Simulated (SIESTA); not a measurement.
The system is TiAs.

```
CELL_PARAMETERS angstrom
3.68019 0.00000 0.00000
-1.84009 3.18714 0.00000
0.00000 0.00000 6.02367
ATOMIC_POSITIONS crystal
As 0.33333 0.66667 0.25000
As 0.66667 0.33333 0.75000
Ti 0.00000 0.00000 0.00000
Ti 0.00000 0.00000 0.50000
```

The cell is a database's computed one.

Base run:

| Property | Result |
| --- | --- |
| Program | SIESTA 5.4.2 |
| Functional | PBEsol |
| Potentials or basis | PseudoDojo 0.4 standard (PBEsol files) |
| Basis | DZP (energy shift 0.003 Ry; two zetas on semicore shells) |
| Grid cutoff | 800 Ry |
| Energy shift | 0.003 Ry |
| k mesh | 6 × 6 × 4 |
| Occupations | fermi-dirac, width 0.05 eV |
| Spin | no spin polarisation |
| Hubbard terms | Ti d U = 2 eV |

Its results: band gap on the k mesh none (metal or under the smearing width); pressure 1.0 GPa.

Q: After a change of settings the same cell gave: band gap on the k mesh none (metal or under the smearing width); pressure 4.3 GPa. Which change was it?
A. hubbard terms from Ti d U = 2 eV to Ti d U = 4 eV
B. hubbard terms from Ti d U = 2 eV to Ti d U = 6 eV
C. hubbard terms from Ti d U = 2 eV to none

A: A.

Caveats: the basis of atomic orbitals isn't converged, which shifts pressures, moduli and gaps; U without spin polarisation on a metal has little footing; the U is typed as a test and isn't derived for this compound.

Run times: 4 timed runs behind this (inputs of 4 atoms) needed 88 s to 7.3 min of wall time each, on one thread of Intel Xeon 6975P-C (Granite Rapids). Launch command of the longest: `siesta < TiAs.fdf > TiAs.out 2>&1`. The hosts were shared, so the times are rough.
